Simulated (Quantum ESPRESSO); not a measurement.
TePd: single point with PBEsol

Crystal: TePd.

```xyz
4
Lattice="4.1521 0.0000 0.0000 -2.0760 3.5958 0.0000 0.0000 0.0000 5.6719" Properties=species:S:1:pos:R:3 pbc="T T T"
Te    2.0794    1.2128    4.2479
Te    0.0072    2.4001    1.3812
Pd    0.0391    0.0422    2.8856
Pd   -0.0661    0.0167    0.0029
```

The cell isn't the ideal one: atoms moved at random, drawn with an rms of 0.05 Å.

```json
{
  "Program": "Quantum ESPRESSO 7.5",
  "Task": "single point",
  "Functional": "PBEsol",
  "Potentials or basis": "GBRV 1.5 PBEsol",
  "Cutoff": "612 eV",
  "Density cutoff": "4898 eV",
  "k mesh": "7 × 7 × 5",
  "Occupations": "fermi-dirac, width 0.05 eV",
  "Spin": "no spin polarisation"
}
```

```json
{"Pressure": "0.7 GPa", "Largest force": "0.464 eV/Å", "Band gap on the k mesh": "none (metal or under the smearing width)"}
```

Forces in eV/Å, atoms in the order of the input:
```
Te  -0.041  0.088  0.042
Te  -0.141  0.086  0.266
Pd  -0.072 -0.119 -0.442
Pd   0.254 -0.055  0.135
```

Stress tensor (GPa, compression positive):
```
 1.15  0.21  0.02
 0.21  0.99 -0.01
 0.02 -0.01 -0.15
```

Levels at points of the mesh, in eV from the Fermi level:
```tsv
k point	band 20	band 21	band 22	band 23	band 24	band 25
(0.00, 0.00, 0.00)	-1.10	-0.30	0.44	1.72	1.75	2.22
```

It took 99 s on 2 MPI ranks on Intel(R) Xeon(R) Processor @ 2.70GHz (shared host), peak memory 0.52 GiB a rank.

The run has no spin-orbit coupling, so splittings on Te are missing.
